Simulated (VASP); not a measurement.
The system is TiOs.

```xyz
2
Lattice="3.0800 0.0000 0.0000 0.0000 3.0800 0.0000 0.0000 0.0000 3.0800" Properties=species:S:1:pos:R:3 pbc="T T T"
Ti    1.5400    1.5400    1.5400
Os    0.0000    0.0000    0.0000
```

| Item | Value |
| --- | --- |
| Program | VASP 6.6.1 |
| Task | relaxation of cell and atoms |
| Functional | PBEsol |
| Potentials or basis | VASP PAW PBE potentials, release 64 (Ti_sv, Os) |
| Cutoff | 600 eV |
| k mesh | 14 × 14 × 14 |
| Occupations | gaussian, width 0.1 eV |
| Spin | no spin polarisation |

At the start: pressure -4.5 GPa; volume 14.61 Å³/atom.

Problem. How do energy, volume and symmetry change on relaxing?

Solution. Over 4 steps the energy falls by 3.7 meV/atom and the volume is 14.36 Å³/atom (-1.7 %); space group Pm-3m (No. 221, to 0.05 Å).

Step by step:
| step | energy change (eV) | largest force (eV/Å) | pressure (GPa) | volume (Å³) |
| --- | --- | --- | --- | --- |
| 1 | 0.0000 | 0.0000 | -4.53 | 29.22 |
| 2 | 0.0387 | 0.0000 | 12.68 | 27.50 |
| 3 | -0.0073 | 0.0000 | -0.08 | 28.72 |
| 4 | -0.0073 | 0.0000 | -0.03 | 28.71 |

Final structure:
```
Ti Os
1.0
     3.06205    0.00000    0.00000
     0.00000    3.06205    0.00000
     0.00000    0.00000    3.06205
Ti Os
1 1
Cartesian
  1.5310 1.5310 1.5310
  0.0000 0.0000 0.0000
```

Caveat: the PAW data sets were made with another functional, which shifts forces and pressure a little.

Run time: the PBEsol cell relaxation behind this (2 atoms in its input) took 76 s of wall time on one MPI rank of Intel Xeon 6975P-C (Granite Rapids). Launch command: `mpirun -np 1 vasp_std > vasp.out`. The host was shared, so the time is rough.
